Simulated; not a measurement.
# CuO (P1): further runs

Aim: see how the results for CuO move with the level of theory and the settings. Levels: PBE, PBE+U. Tasks: single point, relaxation of cell and atoms.

All numbers are computed with an electronic-structure code; they aren't measurements. Logs are shortened: lines on timing, memory, paths and dates and some standing lists are left out, and cuts for length are marked.

### 1 Starting point

The typed cell holds 8 atoms: a = 2.900 Å, b = 5.544 Å, c = 5.643 Å, α = 113.11°, β = 101.64°, γ = 92.01°.

### 2 Single point, PBE

The input, input.yaml:

```yaml
crystal:
  lattice:
    - [2.34185, -1.7113, 0.0]
    - [-1.49182, -1.7113, -5.05787]
    - [2.34185, 5.1339, 0.0]
  atoms:
    - { symbol: Cu, position: [0.32132716, 0.95657656, 0.29054178] }
    - { symbol: Cu, position: [0.67867284, 0.04342344, 0.70945822] }
    - { symbol: Cu, position: [0.3225567, 0.52186451, 0.68364633] }
    - { symbol: Cu, position: [0.6774433, 0.47813549, 0.31635367] }
    - { symbol: O, position: [0.41767164, 0.70732048, 0.00989985] }
    - { symbol: O, position: [0.41392836, 0.79267952, 0.65850015] }
    - { symbol: O, position: [0.22493959, 0.34816805, 0.07342398] }
    - { symbol: O, position: [0.94346041, 0.15183195, 0.25817602] }
hamiltonian:
  xc: pbe
  pseudopotentials: { kind: paw }
kpoints:
  mp_grid: { grid: [9, 5, 5] }
scf:
  occupations: { method: fermi_dirac, width: 0.05 }
basis:
  ecutwfc: "500 eV"
output:
  forces: true
  stress: true
  eigenvalues: true
  write_density: true
  write_potential: true
  elf: true
  volumetric_format: npy
```

Potentials or basis: built-in PAW.

The run is started by

```
$ dft run input.yaml --threads 4 --pin off --max-ram 11264MiB --backend cpu --events-out ev --progress --plain --runs-dir out
```

Output:

```text
Warning: RAYON_NUM_THREADS=4 ignored (pool sized by the plan → 4); use --threads N
Engine: dft, x86_64-unknown-linux-gnu
Pseudopotentials: kind: paw
Pseudopotential: Cu, paw, valence charge 19, recommended cutoff 420 eV (normal), Cu.paw
Pseudopotential: O, paw, valence charge 6, recommended cutoff 420 eV (normal), O.paw
Functional definition: PBE
  parameter kappa = 0.804
  parameter beta = 0.06672455060314922
  exchange = pbe_x(kappa = kappa, mu = beta*pi^2/3)
  correlation = pbe_c(beta = beta)
Crystal: 8 atoms, lattice volume = 81.080 Å³
Basis set: ecut = 500 eV, 2065 PW (Γ), exchange–correlation on 48×90×90 points (8 copies of the dense FFT grid, shifted against one another)
Bands: 60, of which v1, the nominal top of the filled ones, is band 50 counted from 1 (49 counted from 0)
Symmetry: 1 space group operations
Space group: P1 (ITA 1), of the structure as read, at distance tolerance 4.3e-5 Å
k-points: 113 of 225 (time reversal used)
Non-local potential: Cu, projectors of the file, l = 0: 3, l = 1: 2, l = 2: 3, l = 3: 1
Non-local potential: O, projectors of the file, l = 0: 2, l = 1: 2, l = 2: 1
PAW form: soft (Blöchl's): semilocal exchange-correlation on the pseudo side does not see the compensation charge
PAW one-centre angular grid: Cu, 590 points (default); XC on 64 Gauss nodes
PAW one-centre angular grid: O, 110 points (default); XC on 64 Gauss nodes
Initial density: superposition of atomic densities (neutral atoms: chi_scale 0, normalization atom), corrected by the library's trained network
Initial wavefunctions: pseudopotential atomic-orbital guess
Functional: x = pbe(κ = 0.804, μ = 0.2195149727645171), c = pbe(β = 0.06672455060314922)
SCF iter   1: F=—  HF=-28753.514036 eV  |F-HF|=—  |Δ(HF+E_count)|=         —  Δρ=1.95e-2  dr2=2.18e-1  ethr=1.77e-3  ⟨swp⟩=5.8  Hψ=25271  notcnv=0  defer=5
preconditioner: auto → LDOS  [metal: Δε(μ)=0.006 eV  Ē_g=11.105 eV  σ=0.050 eV  W_gap=0.03  n_scr=34 (ndim 8)  ℏωp=34.0 eV  f_vac=0.027  D(μ)=4.46/eV (n_scr^D=40)  β→1.0]
SCF iter   2: F=—  HF=-28753.491122 eV  |F-HF|=—  |Δ(HF+E_count)|=   2.29e-2  Δρ=1.08e-2  dr2=5.60e-2  ethr=2.18e-4  ⟨swp⟩=2.0  Hψ=12119  notcnv=0  defer=294
SCF iter   3: F=—  HF=-28753.485161 eV  |F-HF|=—  |Δ(HF+E_count)|=   5.96e-3  Δρ=1.01e-2  dr2=5.58e-2  ethr=5.60e-5  ⟨swp⟩=2.0  Hψ=12859  notcnv=0  defer=294
SCF iter   4: F=—  HF=-28753.478198 eV  |F-HF|=—  |Δ(HF+E_count)|=   6.96e-3  Δρ=5.26e-3  dr2=1.61e-2  ethr=5.58e-5  ⟨swp⟩=2.0  Hψ=6822  notcnv=0  defer=294
SCF iter   5: F=—  HF=-28753.475927 eV  |F-HF|=—  |Δ(HF+E_count)|=   2.27e-3  Δρ=1.45e-3  dr2=1.27e-3  ethr=1.61e-5  ⟨swp⟩=2.3  Hψ=9227  notcnv=0  defer=294
SCF iter   6: F=—  HF=-28753.475746 eV  |F-HF|=—  |Δ(HF+E_count)|=   1.81e-4  Δρ=5.92e-4  dr2=2.57e-4  ethr=1.27e-6  ⟨swp⟩=2.3  Hψ=8726  notcnv=0  defer=294
SCF iter   7: F=—  HF=-28753.475723 eV  |F-HF|=—  |Δ(HF+E_count)|=   2.36e-5  Δρ=1.64e-4  dr2=2.17e-5  ethr=2.57e-7  ⟨swp⟩=1.0  Hψ=6486  notcnv=0  defer=294
SCF iter   8: F=—  HF=-28753.475721 eV  |F-HF|=—  |Δ(HF+E_count)|=   1.15e-6  Δρ=7.07e-5  dr2=2.90e-6  ethr=2.17e-8  ⟨swp⟩=2.1  Hψ=9055  notcnv=0  defer=294
SCF iter   9: F=—  HF=-28753.475721 eV  |F-HF|=—  |Δ(HF+E_count)|=   1.68e-7  Δρ=3.32e-5  dr2=6.94e-7  ethr=2.90e-9  ⟨swp⟩=2.3  Hψ=9893  notcnv=0  defer=294
SCF iter  10: F=—  HF=-28753.475721 eV  |F-HF|=—  |Δ(HF+E_count)|=   2.86e-8  Δρ=1.74e-5  dr2=2.34e-7  ethr=6.94e-10  ⟨swp⟩=1.3  Hψ=7279  notcnv=0  defer=294
SCF iter  11: F=-28753.475721 eV  HF=-28753.475721 eV  |F-HF|=1.10e-8  |Δ(HF+E_count)|=   1.16e-8  Δρ=4.06e-6  dr2=1.25e-8  ethr=1.00e-10  ⟨swp⟩=11.5  Hψ=41156  notcnv=0
SCF 1 converged in 11 iterations: F = -28753.475721 eV  dr2 = 1.25e-8
SCF converged after 11 iterations
Free energy (F): -28753.475721 eV
Harris-Foulkes:  -28753.475721 eV  (|F-HF|=1.10e-8)
Internal energy: -28753.433653 eV  (E = F + TS)
E sigma→0 (E₀):  -28753.454687 eV
Entropy (-TS):   -0.042069 eV (-5.259 meV/atom)
Fermi energy:    12.149437 eV
--- Per-component energies (eV) ---
  E_band       = -1763.814364
  E_kinetic    = 1902.079022
  E_local      = -20384.347852  (includes V_loc(G=0)·N_el)
  E_nonlocal   = 1760.947919
  E_hartree    = 8862.080356
  E_xc         = -652.284330
  E_vxc        = -837.685257  (∫ρ·V_xc dr)
  E_paw        = -7273.898498  (= ΣΔE_a)
  E_vpaw       = -1928.966999  (= ΣTr[D̂ρ^β])
  E_aug_tail   = 0.004589  (compensation charges beyond the density's cutoff)
  E_ewald      = -12968.014858
  E_smearing   = -0.042069  (= −TS)
  E_closure    = -0.000000  (closes the sum)
  Σ components = -28753.475721   (vs F -28753.475721, Δ=0.00e0)
--- Forces (eV/Å), atoms counted from 1 ---
  atom   1  Cu     3.44547874    -0.61518261     2.64560639
  atom   2  Cu     5.36108000    -5.33096542   -14.42934344
  atom   3  Cu     0.50124652     2.30506922     8.41945374
  atom   4  Cu     5.11641475    -0.10689743    -2.95973061
  atom   5  O      1.99222923     2.06799527     0.72448805
  atom   6  O     -5.70260357     1.53477273     6.47435965
  atom   7  O     -6.85502791    -1.70776005     2.56799687
  atom   8  O     -3.85878805     1.85298676    -3.44284532
  max |Σ_I F_I| component: 2.97e-5 eV/Å
--- Stress (GPa, compression-positive) ---
       47.626382       3.014381      -2.494147
        3.014382      40.296913      21.433514
       -2.494148      21.433512      79.450512
  P = ⅓ Tr σ = 55.7913 GPa (557.913 kbar)
--- Band table (eV; the first three rows and the last of 113) ---
  k-point 0: bands = ["-101.3856", "-101.1358", "-100.8168", "-100.7816", "-59.0077", "-58.8492", "-58.8336", "-58.7019", "-58.5486", "-58.4871", "-58.4509", "-58.2208", "-58.1229", "-58.0445", "-57.9384", "-57.8242", "-8.7417", "-7.9985", "-6.4108", "-5.9701", "3.1746", "4.2506", "4.5767", "5.3546", "5.7069", "5.8209", "5.9589", "6.4331", "7.2513", "7.4202", "7.8675", "8.1827", "8.2644", "8.5781", "8.5984", "8.7026", "9.2059", "9.3481", "9.3784", "9.6355", "9.7654", "9.8495", "10.0359", "10.4417", "10.7347", "11.3641", "11.5578", "11.7465", "11.8603", "12.1523", "12.3622", "12.5018", "12.7819", "16.3118", "16.7361", "18.9368", "20.3617", "21.5530", "21.8480", "24.9665"]
  k-point 1: bands = ["-101.3856", "-101.1358", "-100.8168", "-100.7816", "-59.0077", "-58.8491", "-58.8336", "-58.7019", "-58.5486", "-58.4871", "-58.4509", "-58.2208", "-58.1229", "-58.0445", "-57.9384", "-57.8242", "-8.7008", "-8.0347", "-6.4325", "-5.9675", "3.2009", "4.2672", "4.6126", "5.3277", "5.5189", "5.9099", "6.0797", "6.4533", "7.2767", "7.4510", "7.8770", "8.0416", "8.3600", "8.4901", "8.6702", "8.7840", "9.2218", "9.3081", "9.3951", "9.5889", "9.7280", "9.8673", "9.9736", "10.3315", "10.6929", "11.3757", "11.4517", "11.7183", "11.8673", "12.0904", "12.3580", "12.7068", "12.9802", "16.1548", "16.7085", "18.8314", "20.4700", "21.2705", "22.5836", "24.4956"]
  k-point 2: bands = ["-101.3856", "-101.1358", "-100.8168", "-100.7816", "-59.0077", "-58.8491", "-58.8336", "-58.7019", "-58.5486", "-58.4870", "-58.4509", "-58.2208", "-58.1229", "-58.0445", "-57.9384", "-57.8242", "-8.6218", "-8.1062", "-6.4660", "-5.9645", "3.2412", "4.3800", "4.6248", "5.0083", "5.6401", "6.0495", "6.1159", "6.4563", "7.3926", "7.5195", "7.8571", "7.9805", "8.1933", "8.6070", "8.6748", "8.8670", "9.1950", "9.2854", "9.3291", "9.4974", "9.6640", "9.8289", "10.0098", "10.1987", "10.7142", "11.2820", "11.4216", "11.6662", "11.8746", "11.8999", "12.3893", "12.9112", "13.5820", "15.5593", "16.7503", "18.6916", "20.6025", "21.5117", "23.0866", "24.2426"]
  k-point 112: bands = ["-101.3850", "-101.1352", "-100.8162", "-100.7809", "-59.0069", "-58.8478", "-58.8390", "-58.7035", "-58.5565", "-58.4860", "-58.4591", "-58.2266", "-58.1219", "-58.0444", "-57.9451", "-57.8324", "-8.2837", "-7.4239", "-6.3998", "-5.7227", "3.2816", "4.3200", "4.7070", "4.8392", "5.0206", "5.5106", "5.9424", "6.7465", "7.0543", "7.3814", "7.4896", "8.1907", "8.4540", "8.5584", "8.8259", "8.9383", "9.3322", "9.4169", "9.6204", "9.6668", "9.8020", "9.8856", "10.1551", "10.2718", "10.5815", "10.8368", "11.0987", "11.3341", "11.6464", "12.0095", "12.3602", "12.7337", "14.4684", "16.0668", "16.9886", "18.0708", "19.8365", "20.0431", "21.5662", "22.6740"]
```

Run time: 25 s. Hardware: 4 threads of AMD EPYC 7R43 (Zen 3), shared host; peak memory 0.81 GiB.

What came out:

| Property | Result |
| --- | --- |
| Free energy | -28753.4757 eV |
| Pressure | 55.8 GPa |
| Largest force | 16.290 eV/Å |
| Band gap on the k mesh | none (metal or under the smearing width) |

Forces on the atoms (eV/Å):
```
Cu    3.445  -0.615   2.646
Cu    5.361  -5.331 -14.429
Cu    0.501   2.305   8.419
Cu    5.116  -0.107  -2.960
O     1.992   2.068   0.724
O    -5.703   1.535   6.474
O    -6.855  -1.708   2.568
O    -3.859   1.853  -3.443
```

Stress tensor (GPa, compression positive):
```
47.63  3.01 -2.49
 3.01 40.30 21.43
-2.49 21.43 79.45
```

Caveat: the pressure on the cell as given is tens of GPa; the run has no spin polarisation; semilocal functionals often make such compounds metallic where correlation or magnetic order opens a gap, which also shifts bond lengths; forces of over 1 eV/Å show positions far from the minimum, so gaps and moduli don't describe the material at rest.

### 3 Relaxation of cell and atoms, PBE+U

Changes to input.yaml since step 2:

```diff
@@ -17,2 +17,3 @@
   pseudopotentials: { kind: paw }
+  hubbard: { sites: [{ species: Cu, l: d, u_eff: 4.5 }] }
 kpoints:
@@ -21,4 +22,2 @@
   occupations: { method: fermi_dirac, width: 0.05 }
-basis:
-  ecutwfc: "500 eV"
 output:
@@ -27,5 +26,5 @@
   eigenvalues: true
-  write_density: true
-  write_potential: true
-  elf: true
-  volumetric_format: npy
+relax:
+  f_tol: 0.01
+  max_steps: 40
+  cell: { stress_tol: 0.05 }
```

Potentials or basis: built-in PAW.

The run is started by

```
$ dft run input.yaml --threads 4 --pin off --max-ram 11264MiB --backend cpu --events-out ev --progress --plain --runs-dir out
```

Wall time 21 min (4 threads of AMD EPYC 7R43 (Zen 3), shared host); peak memory 1.1 GiB.

It converged, with:

- Free energy: -28761.1443 eV
- Relaxed volume: 11.38 Å³/atom
- Relaxed cell: a = 2.964 Å, b = 6.616 Å, c = 5.970 Å, α = 116.35°, β = 90.30°, γ = 116.27°
- Space group after relaxing (to 0.05 Å): P4_2/mmc (No. 131)
- Energy gained by relaxing: 1480.5 meV/atom
- Ionic steps: 38
- Pressure after relaxing: 0.0 GPa
- Band gap on the k mesh: none (metal or under the smearing width)

Step by step:
| step | energy change (eV) | largest force (eV/Å) | volume (Å³) |
| --- | --- | --- | --- |
| 1 | 0.0000 | 17.0479 | 81.08 |
| 2 | -3.9245 | 8.2049 | 88.62 |
| 3 | -6.7965 | 2.5542 | 92.56 |
| 4 | -7.8082 | 1.2175 | 93.18 |
| 5 | -8.3880 | 0.8155 | 93.49 |
| 6 | -8.8901 | 1.5361 | 92.45 |
| 7 | -9.4696 | 2.7293 | 90.90 |
| 8 | -9.8936 | 1.5948 | 88.76 |
| 9 | -10.2292 | 1.4332 | 84.96 |
| 10 | -10.8259 | 0.5642 | 84.79 |
| 11 | -11.0096 | 0.3424 | 86.36 |
| 12 | -11.1667 | 0.4117 | 86.56 |
| 13 | -11.3804 | 0.5559 | 86.28 |
| 14 | -11.4477 | 1.0779 | 86.23 |
| 15 | -11.5646 | 0.0974 | 86.48 |
| 16 | -11.5691 | 0.0161 | 86.43 |
| 17 | -11.5688 | 0.0030 | 86.58 |
| 18 | -11.5689 | 0.0018 | 86.57 |
| 19 | -11.5690 | 0.0002 | 86.57 |
| 20 | -11.6758 | 0.0032 | 86.57 |
| 21 | -11.7305 | 0.1171 | 88.50 |
| 22 | -11.7481 | 0.0200 | 89.60 |
| 23 | -11.7496 | 0.0027 | 89.50 |
| 24 | -11.7496 | 0.0031 | 89.50 |
| 25 | -11.7946 | 0.0025 | 89.50 |
| 26 | -11.8122 | 0.0142 | 90.14 |
| 27 | -11.8160 | 0.0178 | 90.83 |
| 28 | -11.8175 | 0.0109 | 90.57 |
| 29 | -11.8173 | 0.0022 | 90.63 |
| 30 | -11.8329 | 0.0021 | 90.63 |
| 31 | -11.8377 | 0.0018 | 90.88 |
| 32 | -11.8380 | 0.0009 | 90.97 |
| 33 | -11.8380 | 0.0002 | 90.97 |
| 34 | -11.8418 | 0.0003 | 90.97 |
| 35 | -11.8428 | 0.0011 | 91.03 |
| 36 | -11.8435 | 0.0013 | 91.03 |
| 37 | -11.8437 | 0.0014 | 91.06 |
| 38 | -11.8439 | 0.0015 | 91.06 |

Final structure:
```
CELL_PARAMETERS angstrom
2.48623 -1.48739 0.62594
-2.92046 -1.46655 -5.75270
2.99588 5.15962 0.21144
ATOMIC_POSITIONS crystal
Cu 0.25000 0.00000 0.25000
Cu 0.75000 0.00000 0.75000
Cu 0.25000 0.50000 0.75000
Cu 0.75000 0.50000 0.25000
O 0.62393 0.87509 0.99970
O 0.37607 0.62492 0.50031
O 0.12394 0.37508 0.99969
O 0.87606 0.12491 0.50030
```

Levels at points of the mesh, in eV from the Fermi level:
```tsv
k point	band 48	band 49	band 50	band 51	band 52	band 53
(0.00, 0.00, 0.00)	-2.06	-0.30	0.66	0.67	0.69	1.60
```

Eigenvalues of the final occupation matrices:
| site | spin | trace | eigenvalues |
| --- | --- | --- | --- |
| site 1 | 1 | 4.75 | 0.80 0.97 0.99 0.99 1.00 |
| site 2 | 1 | 4.75 | 0.80 0.97 0.99 0.99 1.00 |
| site 3 | 1 | 4.75 | 0.80 0.97 0.99 0.99 1.00 |
| site 4 | 1 | 4.75 | 0.80 0.97 0.99 0.99 1.00 |

Caveat: the electronic state changed during the relaxation; the plane-wave basis is chosen anew once the cell has moved, so the energies of steps on either side of that aren't comparable; the pressure holds a Pulay correction of +0.6 GPa for the finite cutoff; the volume moved by +12 % from the deposited cell, more than functionals usually miss; the run has no spin polarisation; U without spin polarisation on a metal has little footing.
